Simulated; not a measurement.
## LaSc3B4O12 — ⁴⁵Sc NMR of the central transition

Cell: a structure deposited in the COD whose atoms were relaxed with PBE, the cell held.

Space group C2/c (No. 15); a = 7.7270, b = 9.8400, c = 12.0460 Å, β = 105.42°.

```
site  Wyckoff  site symmetry       x       y       z
  La       4e              2  0.5000  0.5382  0.2500
 Sc3       4e              2  0.5000  0.0750  0.2500
 Sc5       8f              1  0.5489  0.7509  0.5260
  B9       8f              1  0.7017  0.8061  0.2258
 B13       8f              1  0.2454  0.0253  0.9997
 O17       8f              1  0.9019  0.9076  0.0681
 O21       8f              1  0.2446  0.1151  0.4931
 O25       8f              1  0.3898  0.0943  0.0686
 O29       8f              1  0.3368  0.2277  0.2940
 O33       8f              1  0.7040  0.0558  0.7422
 O37       8f              1  0.5672  0.7404  0.1466
```

One atom of each set is listed; the run and its k-mesh use a cell of 40 atoms with edges of 6.26, 6.26, 12.05 Å.

Method: Kohn–Sham DFT, PBE, plane waves and PAW, scalar-relativistic, 420 eV cutoff, Γ-centred 4×4×2 k-points, Fermi–Dirac smearing 0.02 eV.

⁴⁵Sc has I = 7/2 and Q = -220.0 mb (Pyykkö 2018); at 18.8 T its Larmor frequency is ν₀ = 194.7 MHz. Only the quadrupole interaction is simulated: positions count from each site's isotropic chemical shift, and J coupling is left out, as are shift anisotropy and dipolar coupling, which fast spinning averages.

(1) Give C_Q, η, the quadrupolar product P_Q = |C_Q|(1 + η²/3)^½, the second-order isotropic shift and the breadth of the pattern (fast magic-angle spinning) for each Sc site.

Answers

(1) 

```
site         first shell  C_Q (MHz)     η  P_Q (MHz)  δ_QIS (ppm)  breadth (kHz)
 Sc3  6 O at 2.06–2.13 Å       12.2  0.27       12.3        -10.2           4.54
 Sc5  6 O at 2.04–2.13 Å      -11.8  0.84       13.1        -11.5           5.07
```

δ_QIS = −(ν_Q²/30ν₀²)[I(I+1) − 3/4](1 + η²/3) × 10⁶ ppm with ν_Q = 3|C_Q|/[2I(2I−1)]; it falls as 1/B₀² in ppm, and the breadth as 1/B₀ in kHz.

At this cell the principal stresses reach 5 GPa in size with PBE, which can matter for small gradients.

The relaxation (6 steps) took 4.1 min of wall time (4.1 min of CPU time) and 1.4 GiB at its peak, on 1 thread of Intel Xeon 6975P-C (Granite Rapids) (x86_64; 16 cores open to the job, memory cap 3.0 GiB, no GPU), a shared host with a load of 0.8 a core.
